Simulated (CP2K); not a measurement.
Set up this calculation in CP2K 2026.2, as the native input.

* Task: atomic charges
* Functional: revPBE
* Potentials or basis: POTENTIAL_UZH Tl GTH-PBE-q13, S GTH-PBE-q6; TZVP-MOLOPT-PBE-GTH basis
* Density cutoff: 6123 eV
* k mesh: 7 × 7 × 7
* Occupations: fermi-dirac, width 0.1 eV
* Spin: no spin polarisation
* SCF solver: diagonalisation with k points
* Quickstep method: GPW
* EPS_DEFAULT: 1.0E-10
* EPS_SCF: 1.0E-6
* MAX_SCF: 100
* SCF_GUESS: ATOMIC
* k points reduced by the point group: yes
* Mesh centred on Gamma: yes
* CHOLESKY: OFF
* EPS_EIGVAL: 1.0E-7
* MIXING METHOD: BROYDEN_MIXING
* MIXING ALPHA: 0.4
* NBUFFER: 8
* NGRIDS: 5
* Basis sets: Tl TZVP-MOLOPT-PBE-GTH-q13, S TZVP-MOLOPT-PBE-GTH-q6
* Potentials: Tl GTH-PBE-q13 of POTENTIAL_UZH, S GTH-PBE-q6 of POTENTIAL_UZH
* ADDED_MOS: [10]
* Hirshfeld SHAPE_FUNCTION: DENSITY
* VORONOI_RADII: COVALENT
* REL_CUTOFF (Ry): 60 Ry
* MIXING BETA (1/bohr): 1.5 1/bohr
* CUTOFF of the grids: 450 Ry

Crystal: TlS.

```xyz
2
Lattice="3.5956 0.0000 0.0000 0.0000 3.5956 0.0000 0.0000 0.0000 3.5956" Properties=species:S:1:pos:R:3 pbc="T T T"
Tl    1.7978    1.7978    1.7978
S     0.0000    0.0000    0.0000
```

The cell comes from a database or a generator and needn't be the stable form of this composition.

These files were run (other wordings do the same):

tls_charges.inp

```
&GLOBAL
  PROJECT tls_charges
  RUN_TYPE ENERGY_FORCE
  PRINT_LEVEL LOW
&END GLOBAL
&FORCE_EVAL
  METHOD QS
  STRESS_TENSOR ANALYTICAL
  &DFT
    BASIS_SET_FILE_NAME BASIS_MOLOPT_UZH
    POTENTIAL_FILE_NAME POTENTIAL_UZH
    &MGRID
      CUTOFF 450
      REL_CUTOFF 60
      NGRIDS 5
    &END MGRID
    &QS
      METHOD GPW
      EPS_DEFAULT 1.0E-10
    &END QS
    &KPOINTS
      SCHEME MONKHORST-PACK 7 7 7
      GAMMA_CENTERED T
      SYMMETRY T
      SYMMETRY_BACKEND SPGLIB
    &END KPOINTS
    &SCF
      SCF_GUESS ATOMIC
      EPS_SCF 1.0E-6
      MAX_SCF 100
      ADDED_MOS 10
      CHOLESKY OFF
      EPS_EIGVAL 1.0E-7
      &DIAGONALIZATION ON
        ALGORITHM STANDARD
      &END DIAGONALIZATION
      &MIXING ON
        METHOD BROYDEN_MIXING
        ALPHA 0.4
        BETA 1.5
        NBUFFER 8
      &END MIXING
      &SMEAR ON
        METHOD FERMI_DIRAC
        ELECTRONIC_TEMPERATURE 1160.45
      &END SMEAR
    &END SCF
    &XC
      &XC_FUNCTIONAL
        &GGA_X_PBE_R
        &END GGA_X_PBE_R
        &GGA_C_PBE
        &END GGA_C_PBE
      &END XC_FUNCTIONAL
    &END XC
    &PRINT
      &KPOINTS ON
      &END KPOINTS
      &MULLIKEN ON
      &END MULLIKEN
      &MO ON
        ENERGIES T
        OCCUPATION_NUMBERS T
        &EACH
          QS_SCF 0
        &END EACH
        ADD_LAST NUMERIC
      &END MO
      &LOWDIN ON
      &END LOWDIN
      &HIRSHFELD ON
        SHAPE_FUNCTION DENSITY
      &END HIRSHFELD
      &VORONOI ON
        VORONOI_RADII COVALENT
      &END VORONOI
    &END PRINT
  &END DFT
  &SUBSYS
    &CELL
      A 3.5956350000 0.0000000000 0.0000000000
      B 0.0000000000 3.5956350000 0.0000000000
      C 0.0000000000 0.0000000000 3.5956350000
      PERIODIC XYZ
    &END CELL
    &COORD
      SCALED
      Tl  0.5000000000 0.5000000000 0.5000000000
      S   0.0000000000 0.0000000000 0.0000000000
    &END COORD
    &KIND Tl
      BASIS_SET TZVP-MOLOPT-PBE-GTH-q13
      POTENTIAL GTH-PBE-q13
    &END KIND
    &KIND S
      BASIS_SET TZVP-MOLOPT-PBE-GTH-q6
      POTENTIAL GTH-PBE-q6
    &END KIND
    &PRINT
      &ATOMIC_COORDINATES ON
      &END ATOMIC_COORDINATES
      &CELL ON
      &END CELL
    &END PRINT
  &END SUBSYS
  &PRINT
    &FORCES ON
    &END FORCES
    &STRESS_TENSOR ON
    &END STRESS_TENSOR
  &END PRINT
&END FORCE_EVAL
```

Potentials or basis: POTENTIAL_UZH Tl GTH-PBE-q13, S GTH-PBE-q6; TZVP-MOLOPT-PBE-GTH basis.

Run with:

```console
$ OMP_NUM_THREADS=1 cp2k.psmp -i tls_charges.inp -o tls_charges.out
```

Results of the run:

| Property | Result |
| --- | --- |
| Pressure | 2.2 GPa |
| Band gap on the k mesh | none (metal or under the smearing width) |
| Mulliken charges | Tl +0.36; S -0.36 e |
| Hirshfeld charges | Tl +0.23; S -0.23 e |
| Voronoi charges | Tl +0.16; S -0.16 e |

Caveat: Mulliken charges move with the basis; the potentials were made for another functional, which shifts forces and pressure; the basis of atomic orbitals isn't converged, which shifts pressures, moduli and gaps.

Wall time 22 s on 1 thread of Intel(R) Xeon(R) 6975P-C (Granite Rapids) (shared host), peak memory 0.33 GiB.
